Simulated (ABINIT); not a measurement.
The system is Ca3PbO.

```
Pb Ca O
1.0
     4.84700    0.00000    0.00000
     0.00000    4.84700    0.00000
     0.00000    0.00000    4.84700
Pb Ca O
1 3 1
Direct
  0.00000 0.00000 0.00000
  0.50000 0.50000 0.00000
  0.50000 0.00000 0.50000
  0.00000 0.50000 0.50000
  0.50000 0.50000 0.50000
```

- Program: ABINIT 10.8.3 (patched build)
- Task: relaxation of cell and atoms
- Functional: LDA
- Potentials or basis: PseudoDojo NC SR LDA v0.4.1 standard
- Cutoff: 1143 eV
- k mesh: 4 × 4 × 4
- Occupations: fermi-dirac, width 0.05 eV
- Spin: no spin polarisation

At the start: pressure -4.2 GPa; volume 22.77 Å³/atom.

Q: How do energy, volume and symmetry change on relaxing?

A: Over 5 steps the energy falls by 24.1 meV/atom and the volume is 21.08 Å³/atom (-7.5 %); space group Pm-3m (No. 221, to 0.05 Å).

The path:
```csv
step,energy change (eV),largest force (eV/Å),pressure (GPa),volume (Å³)
1,0.0000,0.0000,-4.24,113.87
2,-0.0362,0.0000,-3.63,112.40
3,-0.1193,0.0000,0.50,104.58
4,-0.1205,0.0000,-0.04,105.45
5,-0.1205,0.0000,0.00,105.38
```

Final structure:
```yaml
crystal:
  lattice:
    - [4.72335, 0.00000, 0.00000]
    - [0.00000, 4.72335, 0.00000]
    - [0.00000, 0.00000, 4.72335]
  atoms:
    - { symbol: Pb, position: [0.00000, 0.00000, 0.00000] }
    - { symbol: Ca, position: [0.50000, 0.50000, 0.00000] }
    - { symbol: Ca, position: [0.50000, 0.00000, 0.50000] }
    - { symbol: Ca, position: [0.00000, 0.50000, 0.50000] }
    - { symbol: O, position: [0.50000, 0.50000, 0.50000] }
```

Run time: the LDA cell relaxation behind this (5 atoms in its input) took 16 min of wall time on one thread of Arm Neoverse V1. Command: `abinit run.abi > log 2>&1`. The host was shared with other jobs.
